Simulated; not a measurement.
Input for the program (plane-wave DFT, PAW):

```yaml
crystal:
  lattice:
    - [3.934892428, 0.0, 0.0]
    - [0.0, 3.934892428, 0.0]
    - [0.0, 0.0, 5.9720954125]
  atoms:
    - { symbol: Fe, position: [0.0, 0.0, 0.0], spin: 3.76 }
    - { symbol: Fe, position: [0.5, 0.5, 0.0], spin: 3.76 }
    - { symbol: Se, position: [0.0, 0.5, 0.2526749647], spin: 0.23 }
    - { symbol: Se, position: [0.5, 0.0, 0.7473250353], spin: 0.23 }
basis:
  ecutwfc: 500
kpoints:
  mp_grid: { grid: [10, 10, 8] }
hamiltonian:
  xc: r2scan
scf:
  occupations: { method: gaussian, width: 0.1 }
output:
  forces: true
  stress: true
  eigenvalues: true
  populations: true
magnetization:
  spin_polarized: true
relax:
  adjacent_minimum: "off"
  f_tol: 0.005
  max_steps: 80
  cell: { stress_tol: 0.05 }
```

It can be run as
```bash
dft run input.yaml --threads 1 --pin off --backend cpu --events-out ev --progress --plain --runs-dir out  # memory cap (--max-ram) not shown
```

Computed with DFT r2SCAN, scalar-relativistic, plane waves, PAW.

Part of what the program printed, abridged:

```
Pseudopotentials: kind: paw
Pseudopotential: Fe, paw, valence charge 16, recommended cutoff 500 eV (meta_gga)
Pseudopotential: Se, paw, valence charge 16, recommended cutoff 500 eV (meta_gga)
Functional definition: r2SCAN
Crystal: 4 atoms, lattice volume = 92.468 Å³
Basis set: ecut = 500 eV, 2301 PW (Γ), exchange–correlation on 120×120×180 points (64 copies of the dense FFT grid, shifted against one another)
Bands: 44, of which v1, the nominal top of the filled ones, is band 32 counted from 1 (31 counted from 0)
Symmetry: 16 space group operations
Space group: P4/nmm (ITA 129), of the structure as read, at distance tolerance 4.5e-5 Å
Magnetic group: BNS 129.411 (UNI 1071), of the structure as read, at distance tolerance 4.5e-5 Å
k-points: 105 of 800
Initial density: superposition of atomic densities (chi_scale 0.1, normalization cell)
Starting moments: Σ|m| = 7.98 μB on 4 of 4 sites
Initial wavefunctions: pseudopotential atomic-orbital guess
Functional: x = r2scan, c = r2scan; τ floored in thin density (d = 2e-4 eV/Å³)
SCF iter   1: F=—  HF=-19927.701468 eV  |F-HF|=—  |Δ(HF+E_count)|=         —  Δρ=2.75e-2 (↑1.40e-2 ↓2.75e-2) dr2=6.87e-1  dr2_τ=1.40e-2  dr2_m=2.53e-1  M=7.876 μB ∫|m|=7.929 μB  β_m=1.00  ethr=1.28e-3  ⟨swp⟩=2.9  Hψ=53898  notcnv=0
Mixer restart at iter 1: flushing history
SCF iter   2: F=—  HF=-19927.302600 eV  |F-HF|=—  |Δ(HF+E_count)|=   3.99e-1  Δρ=1.48e-2 (↑9.18e-3 ↓1.48e-2) dr2=7.90e-1  dr2_τ=7.54e-3  dr2_m=2.92e-2  M=7.530 μB ∫|m|=7.664 μB  β_m=1.00  ethr=1.07e-3  ⟨swp⟩=3.3  Hψ=20763  notcnv=0  defer=401  κ⁻¹=1.0e0(r=1)
SCF iter   3: F=—  HF=-19927.641462 eV  |F-HF|=—  |Δ(HF+E_count)|=   3.39e-1  Δρ=8.87e-3 (↑6.90e-3 ↓8.87e-3) dr2=1.62e-1  dr2_τ=1.86e-3  dr2_m=3.44e-3  M=7.575 μB ∫|m|=7.720 μB  β_m=1.00  ethr=1.07e-3  ⟨swp⟩=2.2  Hψ=12243  notcnv=0  defer=1091  κ⁻¹=2.1e-1(r=2)
SCF iter   4: F=—  HF=-19928.438461 eV  |F-HF|=—  |Δ(HF+E_count)|=         —  Δρ=5.16e-3 (↑4.93e-3 ↓5.16e-3) dr2=5.87e-2  dr2_τ=6.52e-4  dr2_m=6.16e-4  M=7.597 μB ∫|m|=7.756 μB  β_m=1.00  ethr=2.52e-4  ⟨swp⟩=2.1  Hψ=12997  notcnv=0  defer=1089
Mixer restart at iter 4: flushing history
SCF iter   5: F=—  HF=-19928.690557 eV  |F-HF|=—  |Δ(HF+E_count)|=   2.52e-1  Δρ=4.01e-3 (↑3.77e-3 ↓4.01e-3) dr2=3.43e-2  dr2_τ=3.34e-4  dr2_m=3.55e-4  M=7.641 μB ∫|m|=7.794 μB  β_m=1.00  ethr=9.17e-5  ⟨swp⟩=1.6  Hψ=10578  notcnv=0  defer=1089  κ⁻¹=1.0e0(r=1)
SCF iter   6: F=—  HF=-19928.968803 eV  |F-HF|=—  |Δ(HF+E_count)|=   2.78e-1  Δρ=2.00e-3 (↑1.68e-3 ↓2.00e-3) dr2=9.12e-3  dr2_τ=9.44e-5  dr2_m=1.96e-4  M=7.730 μB ∫|m|=7.874 μB  β_m=1.00  ethr=5.36e-5  ⟨swp⟩=2.0  Hψ=15582  notcnv=0  defer=1089  κ⁻¹=2.4e-1(r=2)
SCF iter   7: F=—  HF=-19929.016693 eV  |F-HF|=—  |Δ(HF+E_count)|=   4.79e-2  Δρ=8.06e-4 (↑6.19e-4 ↓8.06e-4) dr2=1.12e-3  dr2_τ=9.79e-6  dr2_m=4.04e-5  M=7.775 μB ∫|m|=7.912 μB  β_m=1.00  ethr=1.43e-5  ⟨swp⟩=2.0  Hψ=17403  notcnv=0  defer=1089  κ⁻¹=5.9e-2(r=3)
SCF iter   8: F=—  HF=-19929.017361 eV  |F-HF|=—  |Δ(HF+E_count)|=   6.68e-4  Δρ=4.00e-4 (↑3.63e-4 ↓4.00e-4) dr2=2.44e-4  dr2_τ=3.17e-6  dr2_m=8.92e-6  M=7.764 μB ∫|m|=7.900 μB  β_m=1.00  ethr=1.75e-6  ⟨swp⟩=2.2  Hψ=12221  notcnv=0  defer=1089  κ⁻¹=1.2e-2(r=4)
SCF iter   9: F=—  HF=-19929.018210 eV  |F-HF|=—  |Δ(HF+E_count)|=   8.49e-4  Δρ=1.78e-4 (↑1.53e-4 ↓1.78e-4) dr2=3.31e-5  dr2_τ=5.54e-7  dr2_m=6.25e-7  M=7.756 μB ∫|m|=7.890 μB  β_m=1.00  ethr=3.82e-7  ⟨swp⟩=2.0  Hψ=15967  notcnv=0  defer=1089  κ⁻¹=7.5e-4(r=5)
SCF iter  10: F=—  HF=-19929.018348 eV  |F-HF|=—  |Δ(HF+E_count)|=   1.38e-4  Δρ=1.07e-4 (↑7.22e-5 ↓1.07e-4) dr2=6.91e-6  dr2_τ=1.65e-7  dr2_m=7.02e-7  M=7.756 μB ∫|m|=7.889 μB  β_m=1.00  ethr=5.16e-8  ⟨swp⟩=2.0  Hψ=15970  notcnv=0  defer=1089  κ⁻¹=1.4e-4(r=6)
SCF iter  11: F=—  HF=-19929.018378 eV  |F-HF|=—  |Δ(HF+E_count)|=   3.04e-5  Δρ=2.81e-5 (↑2.55e-5 ↓2.81e-5) dr2=9.04e-7  dr2_τ=1.73e-8  dr2_m=1.78e-8  M=7.757 μB ∫|m|=7.890 μB  β_m=1.00  ethr=1.08e-8  ⟨swp⟩=2.0  Hψ=15983  notcnv=0  defer=1089  κ⁻¹=2.2e-5(r=7)
SCF iter  12: F=—  HF=-19929.018383 eV  |F-HF|=—  |Δ(HF+E_count)|=   4.21e-6  Δρ=1.50e-5 (↑1.15e-5 ↓1.50e-5) dr2=2.83e-7  dr2_τ=3.23e-9  dr2_m=4.43e-9  M=7.757 μB ∫|m|=7.891 μB  β_m=1.00  ethr=1.41e-9  ⟨swp⟩=2.0  Hψ=15775  notcnv=0  defer=1089  κ⁻¹=6.2e-6(r=8)
SCF iter  13: F=—  HF=-19929.018384 eV  |F-HF|=—  |Δ(HF+E_count)|=   1.02e-6  Δρ=5.26e-6 (↑2.95e-6 ↓5.26e-6) dr2=2.56e-8  dr2_τ=4.13e-10  dr2_m=3.82e-9  M=7.757 μB ∫|m|=7.891 μB  β_m=1.00  ethr=4.42e-10  ⟨swp⟩=2.0  Hψ=15959  notcnv=0  defer=1089  κ⁻¹=1.8e-6(r=8)
SCF iter  14: F=-19929.018384 eV  HF=-19929.018384 eV  |F-HF|=3.05e-9  |Δ(HF+E_count)|=   4.61e-8  Δρ=2.08e-6 (↑1.19e-6 ↓2.08e-6) dr2=4.40e-9  dr2_τ=8.55e-11  dr2_m=8.90e-10  M=7.757 μB ∫|m|=7.891 μB  ethr=4.00e-11  ⟨swp⟩=8.1  Hψ=42166  notcnv=0
SCF 1 converged in 14 iterations: F = -19929.018384 eV  dr2 = 4.40e-9
relax step   1: F+E_penalty+E_count = -19929.01838361 eV  Δ(F+E_penalty+E_count) = +0.000e0 eV  max|allowed force component| = 2.744e-2 eV/Å  Δτ_max = 0.0000 Å  P = +0.161 GPa  Ω = 92.468 Å³  (14 SCF iters, dr2 threshold 1.00e-7 eV, accepted)
Crystal: 4 atoms, lattice volume = 92.467 Å³
Basis set: ecut = 500 eV, 2293 PW (Γ), exchange–correlation on 120×120×180 points (64 copies of the dense FFT grid, shifted against one another)
Initial density: handed on by an earlier stage of this run
Starting moments: Σ|m| = 7.98 μB on 4 of 4 sites; this step starts from the density that it was given
Initial wavefunctions: those handed on with the density
SCF iter   1: F=—  HF=-19929.018391 eV  |F-HF|=—  |Δ(HF+E_count)|=         —  Δρ=3.41e-4 (↑3.41e-4 ↓1.96e-4) dr2=5.75e-5  dr2_τ=6.62e-5  dr2_m=4.69e-5  M=7.766 μB ∫|m|=7.900 μB  β_m=1.00  ethr=9.09e-8  ⟨swp⟩=3.0  Hψ=43009  notcnv=0
SCF iter   2: F=—  HF=-19929.018595 eV  |F-HF|=—  |Δ(HF+E_count)|=   2.04e-4  Δρ=6.57e-5 (↑6.57e-5 ↓6.39e-5) dr2=8.56e-6  dr2_τ=3.00e-7  dr2_m=7.32e-7  M=7.767 μB ∫|m|=7.900 μB  β_m=1.00  ethr=8.99e-8  ⟨swp⟩=2.0  Hψ=16048  notcnv=0  κ⁻¹=1.0e0(r=1)
SCF iter   3: F=—  HF=-19929.018613 eV  |F-HF|=—  |Δ(HF+E_count)|=   1.79e-5  Δρ=4.12e-5 (↑4.12e-5 ↓4.08e-5) dr2=3.05e-6  dr2_τ=4.96e-8  dr2_m=1.29e-7  M=7.768 μB ∫|m|=7.901 μB  β_m=1.00  ethr=1.34e-8  ⟨swp⟩=2.1  Hψ=11191  notcnv=0  κ⁻¹=2.1e-2(r=2)
SCF iter   4: F=—  HF=-19929.018627 eV  |F-HF|=—  |Δ(HF+E_count)|=   1.37e-5  Δρ=2.68e-5 (↑2.16e-5 ↓2.68e-5) dr2=9.69e-7  dr2_τ=1.34e-8  dr2_m=8.99e-8  M=7.768 μB ∫|m|=7.901 μB  β_m=1.00  ethr=4.77e-9  ⟨swp⟩=2.1  Hψ=12146  notcnv=0  κ⁻¹=2.2e-3(r=3)
SCF iter   5: F=—  HF=-19929.018638 eV  |F-HF|=—  |Δ(HF+E_count)|=   1.12e-5  Δρ=1.88e-5 (↑8.16e-6 ↓1.88e-5) dr2=5.31e-7  dr2_τ=2.41e-9  dr2_m=7.56e-8  M=7.768 μB ∫|m|=7.902 μB  β_m=1.00  ethr=1.51e-9  ⟨swp⟩=2.0  Hψ=15962  notcnv=0  κ⁻¹=5.1e-4(r=4)
SCF iter   6: F=—  HF=-19929.018639 eV  |F-HF|=—  |Δ(HF+E_count)|=   1.07e-6  Δρ=1.62e-5 (↑7.31e-6 ↓1.62e-5) dr2=4.12e-7  dr2_τ=1.76e-9  dr2_m=5.76e-8  M=7.768 μB ∫|m|=7.902 μB  β_m=1.00  ethr=8.30e-10  ⟨swp⟩=1.0  Hψ=9242  notcnv=0  κ⁻¹=4.1e-5(r=5)
SCF iter   7: F=—  HF=-19929.018643 eV  |F-HF|=—  |Δ(HF+E_count)|=   4.32e-6  Δρ=1.14e-5 (↑5.72e-6 ↓1.14e-5) dr2=1.96e-7  dr2_τ=6.56e-10  dr2_m=4.40e-8  M=7.769 μB ∫|m|=7.902 μB  β_m=1.00  ethr=6.44e-10  ⟨swp⟩=2.0  Hψ=15799  notcnv=0  κ⁻¹=4.7e-6(r=6)
SCF iter   8: F=—  HF=-19929.018644 eV  |F-HF|=—  |Δ(HF+E_count)|=   9.00e-7  Δρ=8.13e-6 (↑3.87e-6 ↓8.13e-6) dr2=1.01e-7  dr2_τ=3.47e-10  dr2_m=2.07e-8  M=7.769 μB ∫|m|=7.903 μB  β_m=1.00  ethr=3.06e-10  ⟨swp⟩=2.0  Hψ=11770  notcnv=0  κ⁻¹=4.5e-6(r=7)
SCF iter   9: F=—  HF=-19929.018645 eV  |F-HF|=—  |Δ(HF+E_count)|=   6.12e-7  Δρ=1.95e-6 (↑1.52e-6 ↓1.95e-6) dr2=7.41e-9  dr2_τ=5.13e-11  dr2_m=1.37e-9  M=7.770 μB ∫|m|=7.903 μB  β_m=1.00  ethr=1.58e-10  ⟨swp⟩=2.1  Hψ=15830  notcnv=0  κ⁻¹=1.2e-6(r=8)
SCF iter  10: F=-19929.018645 eV  HF=-19929.018645 eV  |F-HF|=2.17e-8  |Δ(HF+E_count)|=   7.56e-8  Δρ=4.58e-6 (↑8.97e-7 ↓4.58e-6) dr2=3.23e-8  dr2_τ=1.60e-10  dr2_m=4.80e-9  M=7.770 μB ∫|m|=7.903 μB  ethr=1.16e-11  ⟨swp⟩=1.6  Hψ=27244  notcnv=0
SCF 2 converged in 10 iterations: F = -19929.018645 eV  dr2 = 3.23e-8
relax step   2: F+E_penalty+E_count = -19929.01864502 eV  Δ(F+E_penalty+E_count) = -2.614e-4 eV  max|allowed force component| = 4.713e-3 eV/Å  Δτ_max = 0.0035 Å  P = +0.052 GPa  Ω = 92.467 Å³  energy of the carried Pulay correction = +4.756e-7 eV  (10 SCF iters, dr2 threshold 1.07e-7 eV, accepted)
Crystal: 4 atoms, lattice volume = 92.505 Å³
Basis set: ecut = 500 eV, 2317 PW (Γ), exchange–correlation on 120×120×180 points (64 copies of the dense FFT grid, shifted against one another)
SCF iter   1: F=—  HF=-19929.018119 eV  |F-HF|=—  |Δ(HF+E_count)|=         —  Δρ=4.48e-4 (↑4.48e-4 ↓2.03e-4) dr2=1.21e-4  dr2_τ=1.67e-4  dr2_m=6.31e-5  M=7.783 μB ∫|m|=7.917 μB  β_m=1.00  ethr=1.71e-7  ⟨swp⟩=3.0  Hψ=44706  notcnv=0
SCF iter   2: F=—  HF=-19929.018687 eV  |F-HF|=—  |Δ(HF+E_count)|=   5.68e-4  Δρ=9.38e-5 (↑8.77e-5 ↓9.38e-5) dr2=1.11e-5  dr2_τ=8.51e-7  dr2_m=2.61e-6  M=7.784 μB ∫|m|=7.917 μB  β_m=1.00  ethr=1.71e-7  ⟨swp⟩=2.0  Hψ=16011  notcnv=0  κ⁻¹=1.0e0(r=1)
SCF iter   3: F=—  HF=-19929.018710 eV  |F-HF|=—  |Δ(HF+E_count)|=   2.30e-5  Δρ=5.52e-5 (↑5.44e-5 ↓5.52e-5) dr2=6.48e-6  dr2_τ=1.03e-7  dr2_m=2.35e-7  M=7.784 μB ∫|m|=7.918 μB  β_m=1.00  ethr=1.73e-8  ⟨swp⟩=2.0  Hψ=12165  notcnv=0  κ⁻¹=1.6e-2(r=2)
SCF iter   4: F=—  HF=-19929.018724 eV  |F-HF|=—  |Δ(HF+E_count)|=   1.37e-5  Δρ=4.36e-5 (↑3.67e-5 ↓4.36e-5) dr2=3.28e-6  dr2_τ=4.52e-8  dr2_m=3.14e-7  M=7.785 μB ∫|m|=7.918 μB  β_m=1.00  ethr=1.01e-8  ⟨swp⟩=1.9  Hψ=11812  notcnv=0  κ⁻¹=1.4e-3(r=3)
SCF iter   5: F=—  HF=-19929.018744 eV  |F-HF|=—  |Δ(HF+E_count)|=   1.98e-5  Δρ=1.76e-5 (↑1.11e-5 ↓1.76e-5) dr2=6.07e-7  dr2_τ=1.82e-9  dr2_m=6.45e-8  M=7.786 μB ∫|m|=7.919 μB  β_m=1.00  ethr=5.12e-9  ⟨swp⟩=2.0  Hψ=15792  notcnv=0  κ⁻¹=7.5e-5(r=4)
SCF iter   6: F=—  HF=-19929.018749 eV  |F-HF|=—  |Δ(HF+E_count)|=   5.35e-6  Δρ=1.04e-5 (↑5.97e-6 ↓1.04e-5) dr2=2.01e-7  dr2_τ=9.62e-10  dr2_m=2.51e-8  M=7.787 μB ∫|m|=7.920 μB  β_m=1.00  ethr=9.49e-10  ⟨swp⟩=2.0  Hψ=15790  notcnv=0  κ⁻¹=2.9e-5(r=5)
SCF iter   7: F=—  HF=-19929.018752 eV  |F-HF|=—  |Δ(HF+E_count)|=   2.80e-6  Δρ=3.77e-6 (↑3.77e-6 ↓3.52e-6) dr2=2.12e-8  dr2_τ=2.54e-10  dr2_m=4.25e-9  M=7.788 μB ∫|m|=7.921 μB  β_m=1.00  ethr=3.13e-10  ⟨swp⟩=2.4  Hψ=16542  notcnv=0  κ⁻¹=1.1e-5(r=6)
SCF iter   8: F=—  HF=-19929.018752 eV  |F-HF|=—  |Δ(HF+E_count)|=   1.81e-7  Δρ=2.25e-6 (↑1.89e-6 ↓2.25e-6) dr2=7.63e-9  dr2_τ=6.33e-11  dr2_m=1.89e-9  M=7.788 μB ∫|m|=7.921 μB  β_m=1.00  ethr=3.31e-11  ⟨swp⟩=2.0  Hψ=15977  notcnv=0  κ⁻¹=4.3e-6(r=7)
SCF iter   9: F=—  HF=-19929.018752 eV  |F-HF|=—  |Δ(HF+E_count)|=   1.44e-7  Δρ=5.87e-7 (↑5.47e-7 ↓5.87e-7) dr2=3.45e-10  dr2_τ=1.21e-11  dr2_m=1.49e-10  M=7.788 μB ∫|m|=7.921 μB  β_m=1.00  ethr=1.19e-11  ⟨swp⟩=2.5  Hψ=17324  notcnv=0  κ⁻¹=6.1e-7(r=8)
SCF iter  10: F=-19929.018752 eV  HF=-19929.018752 eV  |F-HF|=9.02e-9  |Δ(HF+E_count)|=   1.07e-8  Δρ=2.89e-6 (↑4.92e-7 ↓2.89e-6) dr2=1.14e-8  dr2_τ=5.82e-11  dr2_m=1.92e-9  M=7.788 μB ∫|m|=7.922 μB  ethr=1.00e-12  ⟨swp⟩=1.1  Hψ=26191  notcnv=0
SCF 3 converged in 10 iterations: F = -19929.018752 eV  dr2 = 1.14e-8
relax step   3: F+E_penalty+E_count = -19929.01875205 eV  Δ(F+E_penalty+E_count) = -1.070e-4 eV  max|allowed force component| = 1.673e-3 eV/Å  Δτ_max = 0.0021 Å  P = -0.023 GPa  Ω = 92.505 Å³  energy of the carried Pulay correction = -1.663e-5 eV  (10 SCF iters, dr2 threshold 2.08e-8 eV, accepted)
Initial wavefunctions: pseudopotential atomic-orbital guess (no wavefunctions were taken with the density)
SCF iter   1: F=—  HF=-19929.018697 eV  |F-HF|=—  |Δ(HF+E_count)|=         —  Δρ=6.30e-5 (↑6.30e-5 ↓4.42e-5) dr2=5.02e-6  dr2_τ=2.51e-7  dr2_m=1.08e-6  M=7.790 μB ∫|m|=7.923 μB  β_m=1.00  ethr=1.78e-7  ⟨swp⟩=3.1  Hψ=58452  notcnv=0
SCF iter   2: F=—  HF=-19929.018745 eV  |F-HF|=—  |Δ(HF+E_count)|=   4.81e-5  Δρ=5.34e-5 (↑5.34e-5 ↓4.65e-5) dr2=4.57e-6  dr2_τ=4.42e-7  dr2_m=1.48e-6  M=7.788 μB ∫|m|=7.921 μB  β_m=1.00  ethr=7.84e-9  ⟨swp⟩=2.9  Hψ=16447  notcnv=0  κ⁻¹=1.0e0(r=1)
SCF iter   3: F=—  HF=-19929.018747 eV  |F-HF|=—  |Δ(HF+E_count)|=   1.25e-6  Δρ=3.25e-5 (↑3.25e-5 ↓2.45e-5) dr2=1.55e-6  dr2_τ=1.46e-7  dr2_m=3.54e-7  M=7.788 μB ∫|m|=7.921 μB  β_m=1.00  ethr=7.15e-9  ⟨swp⟩=1.1  Hψ=9269  notcnv=0  κ⁻¹=4.5e-3(r=2)
SCF iter   4: F=—  HF=-19929.018748 eV  |F-HF|=—  |Δ(HF+E_count)|=   1.71e-6  Δρ=2.03e-5 (↑2.03e-5 ↓1.56e-5) dr2=5.05e-7  dr2_τ=6.89e-8  dr2_m=9.83e-8  M=7.788 μB ∫|m|=7.921 μB  β_m=1.00  ethr=2.42e-9  ⟨swp⟩=1.3  Hψ=9358  notcnv=0  κ⁻¹=2.2e-4(r=3)
SCF iter   5: F=—  HF=-19929.018751 eV  |F-HF|=—  |Δ(HF+E_count)|=   2.95e-6  Δρ=5.37e-6 (↑5.35e-6 ↓5.37e-6) dr2=5.04e-9  dr2_τ=9.80e-9  dr2_m=2.49e-10  M=7.788 μB ∫|m|=7.921 μB  β_m=1.00  ethr=7.88e-10  ⟨swp⟩=2.2  Hψ=13267  notcnv=0  κ⁻¹=3.8e-5(r=4)
SCF iter   6: F=—  HF=-19929.018752 eV  |F-HF|=—  |Δ(HF+E_count)|=   7.24e-7  Δρ=2.95e-6 (↑2.95e-6 ↓2.88e-6) dr2=1.04e-8  dr2_τ=2.18e-9  dr2_m=1.24e-9  M=7.788 μB ∫|m|=7.921 μB  β_m=1.00  ethr=7.87e-12  ⟨swp⟩=2.0  Hψ=15705  notcnv=0  κ⁻¹=1.1e-5(r=5)
SCF iter   7: F=—  HF=-19929.018752 eV  |F-HF|=—  |Δ(HF+E_count)|=   2.10e-7  Δρ=1.10e-6 (↑1.05e-6 ↓1.10e-6) dr2=1.48e-9  dr2_τ=2.82e-10  dr2_m=1.31e-10  M=7.788 μB ∫|m|=7.921 μB  β_m=1.00  ethr=7.87e-12  ⟨swp⟩=3.0  Hψ=18494  notcnv=0  κ⁻¹=5.0e-6(r=6)
SCF iter   8: F=—  HF=-19929.018752 eV  |F-HF|=—  |Δ(HF+E_count)|=   3.57e-8  Δρ=3.85e-7 (↑3.40e-7 ↓3.85e-7) dr2=3.09e-10  dr2_τ=1.34e-11  dr2_m=3.64e-11  M=7.788 μB ∫|m|=7.922 μB  β_m=1.00  ethr=2.31e-12  ⟨swp⟩=2.0  Hψ=12210  notcnv=0  κ⁻¹=1.6e-6(r=7)
SCF iter   9: F=—  HF=-19929.018752 eV  |F-HF|=—  |Δ(HF+E_count)|=   2.86e-9  Δρ=1.21e-7 (↑1.21e-7 ↓1.17e-7) dr2=2.77e-11  dr2_τ=6.05e-13  dr2_m=5.72e-12  M=7.788 μB ∫|m|=7.922 μB  β_m=1.00  ethr=1.00e-12  ⟨swp⟩=2.1  Hψ=12543  notcnv=0  κ⁻¹=2.6e-7(r=8)
SCF iter  10: F=—  HF=-19929.018752 eV  |F-HF|=—  |Δ(HF+E_count)|=  1.06e-10  Δρ=1.07e-7 (↑1.07e-7 ↓1.05e-7) dr2=1.73e-11  dr2_τ=4.87e-13  dr2_m=7.26e-12  M=7.788 μB ∫|m|=7.922 μB  β_m=1.00  ethr=1.00e-12  ⟨swp⟩=1.0  Hψ=9240  notcnv=0  κ⁻¹=7.3e-7(r=8)
SCF iter  11: F=—  HF=-19929.018752 eV  |F-HF|=—  |Δ(HF+E_count)|=  2.18e-11  Δρ=4.60e-8 (↑3.30e-8 ↓4.60e-8) dr2=1.67e-12  dr2_τ=1.84e-14  dr2_m=8.54e-13  M=7.788 μB ∫|m|=7.922 μB  β_m=1.00  ethr=1.00e-12  ⟨swp⟩=1.0  Hψ=9240  notcnv=0  κ⁻¹=3.7e-7(r=8)
SCF iter  12: F=—  HF=-19929.018752 eV  |F-HF|=—  |Δ(HF+E_count)|=  1.82e-11  Δρ=1.91e-8 (↑1.15e-8 ↓1.91e-8) dr2=5.09e-13  dr2_τ=1.24e-14  dr2_m=8.07e-14  M=7.788 μB ∫|m|=7.922 μB  β_m=1.00  ethr=1.00e-12  ⟨swp⟩=1.0  Hψ=9240  notcnv=0  κ⁻¹=4.1e-8(r=8)
SCF iter  13: F=-19929.018752 eV  HF=-19929.018752 eV  |F-HF|=3.64e-12  |Δ(HF+E_count)|=  3.64e-12  Δρ=8.52e-8 (↑1.71e-8 ↓8.52e-8) dr2=1.05e-11  dr2_τ=5.35e-14  dr2_m=1.69e-12  M=7.788 μB ∫|m|=7.922 μB  ethr=1.00e-12  ⟨swp⟩=2.0  Hψ=25977  notcnv=0
SCF 4 converged in 13 iterations: F = -19929.018752 eV  dr2 = 1.05e-11
WARN: an SCF from ferrimagnetic starting moments (-3.76, 3.76, 0.23, 0.23 Bohr magnetons, atom by atom) was not made, by what the run has read of turns of its moments that order reads lower: the deck asks for what bars it, or types moments that do (magnetization.spin_polarized, in the input reference, names some of the keys), or the run goes by scf.lower_state_search: light, the default, which as a rule tries one only behind a close that has lost an order of both signs, or on which an open d or half-filled 4f shell of a PAW file has lost a moment that was set nearer to Hund's than to what is left; or, under a Hubbard U, one that names an f shell that the input leaves bare beside given moment ...
SCF converged after 13 iterations
Stability not checked: this state was not tested for a lower state beside it, because the mixer in use, unlike msr1, does not test its closes by its own steps (another_mixer; see scf.mixing.algorithm and scf.lower_state_search)
Magnetization: 7.7883 μB (35.8942 up, 28.1058 down)
Absolute magnetization: 7.8934 μB (∫|ρ↑−ρ↓|, with the PAW one-centre terms)
Spin contamination: 0.0920 ħ² per cell (⟨S²⟩ above its minimum at these occupations)
Per-site moments (μB) at R_I (Å): [(3.43747909, 1.02401273), (3.43747909, 1.02401273), (0.21446632, 1.02401273), (0.21446632, 1.02401273)]
Free energy (F): -19929.018752 eV
Harris-Foulkes:  -19929.018752 eV  (|F-HF|=3.64e-12)
Internal energy: -19929.004865 eV  (E = F + TS)
E sigma→0 (E₀):  -19929.011809 eV
Entropy (-TS):   -0.013887 eV (-3.472 meV/atom)
Fermi energy:    8.007896 eV
--- Per-component energies (eV) ---
  E_band       = -1622.075240
  E_kinetic    = 921.090196
  E_local      = -12566.378364  (includes V_loc(G=0)·N_el)
  E_nonlocal   = -730.113030
  E_hartree    = 5748.498434
  E_xc         = -417.479769
  E_vxc        = -539.109619  (∫ρ·V_xc dr)
  E_paw        = -6614.475668  (= ΣΔE_a)
  E_vpaw       = -238.536564  (= ΣTr[D̂ρ^β])
  E_aug_tail   = 0.000106  (compensation charges beyond the density's cutoff)
  E_vtau       = 33.974887  (kinetic-family band-sum trace: ∫τ·v_τ [+ j·A + Jᵃ·Aᵃ] dr)
  E_ewald      = -6266.038279
  E_core_change = -4.108490  (= ΣΔE_core)
  E_smearing   = -0.013887  (= −TS)
--- Forces (eV/Å), atoms counted from 1 ---
  atom   1  Fe     0.00000000     0.00000000     0.00000000
  atom   2  Fe     0.00000000     0.00000000     0.00000000
  atom   3  Se     0.00000000     0.00000000     0.00164956
  atom   4  Se     0.00000000     0.00000000    -0.00164956
--- Stress (GPa, compression-positive) ---
       -0.029308       0.000000       0.000000
        0.000000      -0.029308       0.000000
        0.000000       0.000000      -0.011670
  P = ⅓ Tr σ = -0.0234 GPa (-0.234 kbar)
--- Band table (eV; the first three rows and the last of 210) ---
  k-point 0 ↑: bands = ["-85.6111", "-85.5991", "-50.5797", "-50.5666", "-50.1914", "-50.1914", "-50.1274", "-50.1274", "-40.3164", "-40.3164", "-40.3164", "-40.3164", "-40.3146", "-40.3146", "-40.3069", "-40.3063", "-40.2968", "-40.2966", "-6.4512", "-5.5368", "1.8016", "2.4881", "2.6139", "2.6139", "3.3400", "3.6889", "3.6889", "4.0645", "4.5363", "4.6357", "5.5718", "5.7812", "5.7812", "7.7977", "8.2842", "8.2842", "10.2116", "11.6225", "12.5368", "14.5116", "14.5454", "14.5454", "18.9789", "19.4270"]
  k-point 1 ↑: bands = ["-85.6111", "-85.5991", "-50.5797", "-50.5666", "-50.1914", "-50.1914", "-50.1274", "-50.1274", "-40.3165", "-40.3165", "-40.3164", "-40.3164", "-40.3146", "-40.3146", "-40.3069", "-40.3063", "-40.2968", "-40.2966", "-6.4287", "-5.5667", "1.8302", "2.4638", "2.6069", "2.6069", "3.3401", "3.6952", "3.6952", "4.0659", "4.5363", "4.6815", "5.5717", "5.8077", "5.8077", "7.6105", "8.2306", "8.2306", "10.4718", "11.6791", "12.5738", "14.3924", "14.6468", "14.6468", "18.3362", "18.8638"]
  k-point 2 ↑: bands = ["-85.6111", "-85.5991", "-50.5797", "-50.5666", "-50.1914", "-50.1914", "-50.1274", "-50.1274", "-40.3165", "-40.3165", "-40.3163", "-40.3163", "-40.3146", "-40.3146", "-40.3069", "-40.3063", "-40.2968", "-40.2967", "-6.3674", "-5.6461", "1.9092", "2.3953", "2.5905", "2.5905", "3.3403", "3.7097", "3.7097", "4.0692", "4.5363", "4.8013", "5.5717", "5.8758", "5.8758", "7.2325", "8.0994", "8.0994", "11.0471", "11.8282", "12.6807", "14.1045", "14.9103", "14.9103", "17.2601", "18.0645"]
  k-point 104 ↓: bands = ["-80.4650", "-80.4650", "-45.2779", "-45.2779", "-45.2280", "-45.2280", "-45.1218", "-45.1218", "-40.2628", "-40.2628", "-40.2620", "-40.2620", "-40.2583", "-40.2583", "-40.2527", "-40.2527", "-40.2489", "-40.2489", "-5.0370", "-5.0370", "2.9706", "2.9706", "4.5687", "4.5687", "5.0901", "5.0901", "7.4188", "7.4188", "7.4475", "7.4475", "8.9482", "8.9482", "9.3026", "9.3026", "9.8806", "9.8806", "14.4009", "14.4009", "15.8828", "15.8828", "16.3762", "16.3762", "16.7745", "16.7745"]
--- Relaxed structure (3 steps of the walk, 3 accepted, 1 SCFs on fresh bases) ---
  F+E_penalty+E_count = -19929.01875216 eV   max|allowed force component| = 1.650e-3 eV/Å   (the final SCF, on the basis selected at the relaxed cell)
  cell:  # Å, volume = 92.5045 Å³
    - [3.94659723, 0.0, 0.0]
    - [0.0, 3.94659723, 0.0]
    - [0.0, 0.0, 5.93905514]
  atoms:
    - { symbol: Fe, position: [0.0, 0.0, 0.0] }
    - { symbol: Fe, position: [0.5, 0.5, 0.0] }
    - { symbol: Se, position: [0.0, 0.5, 0.25361146] }
    - { symbol: Se, position: [0.5, 0.0, 0.74638853] }
--- Löwdin populations: 4 sites ---
  site symbol q [e]    m [muB]
     0     Fe     15.1113     3.4532
     1     Fe     15.1113     3.4532
     2     Se     16.6490     0.4707
     3     Se     16.6490     0.4707
  spilling = 0.007491 (of n_electrons = 64.000000)
```

The relaxation met its thresholds.

The state reached may not be the lowest one. The program reads another magnetic order as possibly lower. Moments started parallel, and an antiferromagnetic order may lie lower. The cell holds layers, and r2SCAN describes their binding at middle range but leaves out its long-range dispersion part.

Time and hardware: the r2SCAN cell relaxation behind this (4 atoms in its input) took 11 min of wall time on one thread (processor not recorded). The program was a development build.
